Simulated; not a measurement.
## Stress against strain in C

```
CELL_PARAMETERS angstrom
1.23000 0.71014 11.15000
-1.23000 0.71014 11.15000
0.00000 -1.42028 11.15000
ATOMIC_POSITIONS crystal
C 0.05000 0.05000 0.05000
C 0.95000 0.95000 0.95000
C 0.28300 0.28300 0.28300
C 0.71700 0.71700 0.71700
```

Atoms are numbered in the order listed.

The cell is COD entry 1000065, as deposited and not checked against the literature; nothing was relaxed.

All numbers below come from an electronic-structure code, DFT, PBEsol, all-electron LAPW, scalar-relativistic.

Settings: a Γ-centred 15×15×15 k mesh, Fermi–Dirac smearing of 0.08 eV, basis error target 1 meV/atom, no spin polarisation.

The strain is applied along the Cartesian axes of the cell as listed (the other components stay zero). Fractional coordinates are held (clamped ions).

σ is the change of stress from the unstrained cell, whose pressure is -0.16 GPa (positive in compression); in σ tension is positive, so slopes are stress–strain coefficients at that pressure. In a metal the k mesh adds noise.

Only quantities that a quadratic follows smoothly over the whole series are listed; rougher ones are left out.

```
εxx = εyy  σzz (GPa)  σxx (GPa)
  -0.0300       0.03     -26.23
  -0.0100       0.01      -7.93
   0.0000       0.00       0.00
   0.0100      -0.01       7.20
   0.0200      -0.01      13.73
   0.0300      -0.02      19.63
```

Fit the series and read off the stiffness at zero strain.

Least-squares fits y = p0 + p1 x + p2 x² to the rows give σzz (GPa): p1 = -0.814, p2 = 6; σxx (GPa): p1 = 763, p2 = -3700. So C13 + C23 = -1 GPa and C11 + C12 = 763 GPa, for these axes.

One run, at εxx = εyy = -0.0200, is withheld. Predict its row.

The fits give 0.02, -16.74; the run gave 0.02, -16.65.

Cost: 7 timed runs behind this (inputs of 4 atoms) needed 2.8 to 4.5 min of wall time each (median 4 min), on one thread of Arm Neoverse V1 or Arm Neoverse V2. Launch command: `dft run input.yaml --threads 1 --pin off --max-ram 6144MiB --backend cpu --events-out ev --progress --plain --runs-dir out`. The hosts were shared with other jobs. The program was a development build.
